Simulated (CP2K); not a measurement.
The system is Si.

```
CELL_PARAMETERS angstrom
2.76507 0.00000 0.00000
0.89964 2.12437 0.00000
0.76580 1.08906 2.29690
ATOMIC_POSITIONS crystal
Si 0.00000 0.00000 0.00000
```

This isn't the form of Si at room conditions, which is diamond.

Base run:

| Item | Value |
| --- | --- |
| Program | CP2K 2026.2 |
| Functional | PBE |
| Potentials or basis | POTENTIAL_UZH Si GTH-SCAN-q4; DZVP-MOLOPT-SR-GTH basis |
| Density cutoff | 6123 eV |
| k mesh | 10 × 14 × 11 |
| Occupations | fermi-dirac, width 0.05 eV |
| Spin | no spin polarisation |

Its results: band gap on the k mesh none (metal or under the smearing width); pressure 12.3 GPa.

Q: The run is repeated on the same cell with these changes: potentials or basis from POTENTIAL_UZH Si GTH-SCAN-q4; DZVP-MOLOPT-SR-GTH basis to GTH_POTENTIALS Si GTH-BLYP-q4; DZVP-MOLOPT-SR-GTH basis; potentials from Si GTH-SCAN-q4 of POTENTIAL_UZH to Si GTH-BLYP-q4 of GTH_POTENTIALS. What comes out?

A: Band gap on the k mesh none (metal or under the smearing width); pressure 14.8 GPa.

Caveats: the potentials were made for another functional, which shifts forces and pressure; the basis of atomic orbitals isn't converged, which shifts pressures, moduli and gaps.

Of two timed runs behind this, the shorter took 49 s of wall time and the longer 50 s, on one thread of Intel Xeon Platinum 8259CL (Skylake/Cascade Lake). Launch command: `OMP_NUM_THREADS=1 cp2k.psmp -i si_charges.inp -o si_charges.out`. The hosts were shared with other jobs, which can slow a run.
